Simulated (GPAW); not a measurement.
Runs of GPAW 26.7.0 on HfN. It takes space group P6_3/mmc (No. 194, hexagonal). Conventional cell: a = 3.134 Å, b = 3.134 Å, c = 5.417 Å, α = 90.00°, β = 90.00°, γ = 120.00°. Around Hf (site symmetry -6m2) lie 6 N at 2.26 Å. N (site symmetry -3m) is surrounded by 6 Hf at 2.26 Å. The cell comes from a database or a generator and needn't be the stable form of this composition.

```tsv
task	level	potentials or basis	cell	k mesh	cutoff (eV)	maxiter	band path	band points	optimizer	fmax	gap on the mesh (eV)	pressure (GPa)	relaxed volume (Å³/atom)
band structure	r2SCAN	GPAW PAW data sets (gpaw-data 1.2.1), pw	as given	7 × 7 × 4	800	150	GMKGALHA,LM,KH	60	-	-	-	(a)	-
relaxation of cell and atoms	PBEsol	PAW data sets generated in the run's folder for this functional, pw	relaxed	7 × 7 × 4	800	150	-	-	BFGS	0.02 eV/Å	none	0.1	(b)
band structure	LDA	the program's PAW data sets (release 1.2.1) made for this functional, pw	as given	7 × 7 × 4	800	150	GMKGALHA,LM,KH	60	-	-	-	-9.4	-
relaxation of cell and atoms	PBEsol+D4	PAW data sets generated in the run's folder for this functional, pw	relaxed	7 × 7 × 4	800	150	-	-	BFGS	0.02 eV/Å	none	0.1	(c)
band structure	PBEsol	PAW data sets generated in the run's folder for this functional, pw	as given	7 × 7 × 4	800	150	GMKGALHA,LM,KH	60	-	-	-	-2.0	-
relaxation of cell and atoms	PBEsol+D3(BJ)	PAW data sets generated in the run's folder for this functional, pw	relaxed	7 × 7 × 4	800	150	-	-	BFGS	0.02 eV/Å	none	0.0	11.22
relaxation of cell and atoms	PBEsol+D3	PAW data sets generated in the run's folder for this functional, pw	relaxed	7 × 7 × 4	800	150	-	-	BFGS	0.02 eV/Å	none	0.1	11.25
single point	PBEsol	PAW data sets generated in the run's folder for this functional, pw	as given	10 × 10 × 5	800	150	-	-	-	-	none	-2.1	-
relaxation of cell and atoms	PBEsol+D3(BJ)+ATM	PAW data sets generated in the run's folder for this functional, pw	relaxed	7 × 7 × 4	800	150	-	-	BFGS	0.02 eV/Å	none	0.1	11.25
single point	LDA	the program's PAW data sets (release 1.2.1) made for this functional, pw	as given	8 × 8 × 4	600	120	-	-	-	-	none	-15.1	-
```

Alike in all rows: no spin polarisation; smearing fermi-dirac 0.05 eV.

Question: Estimate the missing entries.

Answer: (a) 2.9; (b) 11.43; (c) 11.33.

Caveats: the real-space grid changes only in steps as the cell moves (some runs); pairwise dispersion overbinds metals, which lowers pressure and volume (some runs); the PAW data sets were made with another functional, which shifts forces and pressure a little (some runs); the cutoff is short for stress and forces, so pressures can be off by a GPa or more (some runs); so large a pressure means that the cell lies far from this level's equilibrium, or that cutoff or potentials fall short (some runs).

A k mesh can miss the band edges, and the runs leave out spin-orbit coupling on Hf.

A gap of «none» marks a metal or a gap under the smearing width.

Not every run made on this cell is shown here.

Cost: 10 timed runs behind this (inputs of 4 atoms) took 21 s to 4.1 min of wall time each (median 1.7 min), on one thread of Arm Neoverse V2 or Intel Xeon Platinum 8488C (Sapphire Rapids). Among them: LDA single point, 21 s; PBEsol band structure, 82 s; PBEsol cell relaxation, 99 s; LDA band structure, 1.7 min; PBEsol+D3(BJ) cell relaxation, 2.1 min; r2SCAN band structure, 4.1 min. This isn't a like-for-like benchmark. The hosts were shared, so the times are rough.
